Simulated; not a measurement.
## Will it converge? Ni

Ni is taken as a measured crystal structure (space group Fm-3m), 1 atom in the cell. Source: COD entry 4320501, which need not be the ambient phase.

```
Ni
1.0
     0.00000    1.76726    1.76726
     1.76726    0.00000    1.76726
     1.76726    1.76726    0.00000
Ni
1
Cartesian
  0.0000 0.0000 0.0000
```

Site labels below count the atoms in this order, from 1.

Level of theory: DFT, PBE, PAW, plane waves, scalar-relativistic in a development build ahead of 0.2.0.

```json
{
  "Plane-wave cutoff": "420 eV",
  "k-point mesh": "14×14×14 (Γ-centred)",
  "Occupations": "Fermi–Dirac smearing, 0.1 eV",
  "Valence electrons": "18",
  "Spin": "collinear, starting moments Ni1 2.00 μB"
}
```

Moments by site are taken inside atomic spheres; the rest lies between them.

The starting density is a sum of atomic densities. β is the mixing step of the charge; the magnetisation has a step of its own, which the program sets unless it is named.

A small moment in a metal is sensitive to the mesh and the smearing. With one magnetic atom in the cell its copies can only be parallel; orders in a larger cell may lie lower. Only one magnetic start was run, with no search, so the state need not be the lowest.

Default run: converged in 9 iterations, spin-polarised, site moments Ni1 0.66 μB, total 0.62 μB per cell, no gap on the k-mesh. The search for lower states is off, and runs that name a mixer don't switch to direct minimisation.

**Question.** What happens with Fermi–Dirac width 0.003 eV, no switch to direct minimisation (limit 50 iterations)?

**Answer.** Converged in 11 iterations: free energy shifted by +30.5 meV/atom, zero-width estimate shifted by +2.2 meV/atom, moments Ni1 0.72 μB against Ni1 0.66.

**Question.** What happens with fixed occupations (limit 50 iterations)?

**Answer.** Input refused. inconsistent input (scf.occupations.method, magnetization): a σ = 0 step fill (method: fixed, or a smearing width below the step floor) with no hard lock on the total moment puts the same N_el/2 bands in each spin channel, which gives a total moment of zero, but the starting moments sum to +2.0000 μB; [...]

**Question.** Outcome with cutoff 30 eV (limit 50 iterations)?

**Answer.** Input refused. inconsistent input (basis.ecutwfc, kpoints): the smallest per-k basis holds n_pw = 1 plane waves (k-point 0, counted from 0 among those solved) but the deck needs at least 10 band(s) per channel, and no run solves more bands than the smallest per-k basis has plane waves [...]

**Question.** Rank these settings by the iterations they needed, fewest first.
A. Broyden, β 0.4, magnetisation mixing 0.4
B. default SCF settings
C. Broyden, β 0.4, magnetisation mixing 0.1
D. Anderson, β 0.8, backtracking line search
E. Broyden, β 1.0, history 4, no preconditioner

**Answer.** B (9), A (10), D (15), E (18), C (21).
